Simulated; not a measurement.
## Calculated 33S nuclear quadrupole resonance for Sn2S3

Cell: a structure deposited in the COD, taken as it stands.

```cif
data_Sn2S3
_symmetry_space_group_name_H-M 'Pnma'
_symmetry_Int_Tables_number 62
_cell_length_a 8.8640
_cell_length_b 3.7470
_cell_length_c 14.0200
_cell_angle_alpha 90.000
_cell_angle_beta 90.000
_cell_angle_gamma 90.000
loop_
_atom_site_label
_atom_site_type_symbol
_atom_site_symmetry_multiplicity
_atom_site_Wyckoff_symbol
_atom_site_fract_x
_atom_site_fract_y
_atom_site_fract_z
Sn1 Sn 4 c 0.1656 0.2500 0.9482
Sn5 Sn 4 c 0.4852 0.7500 0.8304
S9 S 4 c 0.2861 0.2500 0.7872
S13 S 4 c 0.9789 0.7500 0.8944
S17 S 4 c 0.3394 0.7500 0.0028
```

One atom of each set is listed.

All values are calculated (DFT, PBE, plane waves and PAW (field gradients read without the response of the frozen cores, which leaves them typically 4 to 6 % off), scalar-relativistic, 420 eV cutoff, Γ-centred 4×9×3 k-points, Fermi–Dirac smearing 0.05 eV), not measured.

33S: I = 3/2, Q = -69.40 mb (year-2017 value). Static lattice, zero field.

Problem. At which frequencies do the 33S NQR lines lie?

Solution. For I = 3/2 there is one line, ν = (|C_Q|/2)(1 + η²/3)^½.

| site | atoms | V_zz (10²¹ V/m²) | C_Q (MHz) | η | line frequencies (MHz) |
| --- | --- | --- | --- | --- | --- |
| S9 | 4 | 5.34 | -8.96 | 0.22 | 4.52 |
| S13 | 4 | -4.48 | 7.52 | 0.50 | 3.91 |
| S17 | 4 | 5.40 | -9.06 | 0.97 | 5.19 |

The largest force is 0.4 eV/Å, so the atoms aren't at the calculated equilibrium and relaxing them would move these values. Without spin–orbit coupling (the program notes it for Sn) the gradients can shift by some per cent, and by up to a factor of two, as the program warns.

Timing: the run behind this (20 atoms in its input) took 87 s of wall time on one thread of Intel Xeon Platinum 8488C (Sapphire Rapids), with a peak memory of 1.4 GiB. The command was `dft run input.yaml --threads 1 --pin off --max-ram 3072MiB --backend cpu --events-out ev --progress --plain --runs-dir out`. The host was shared with other jobs. The program was a development build.
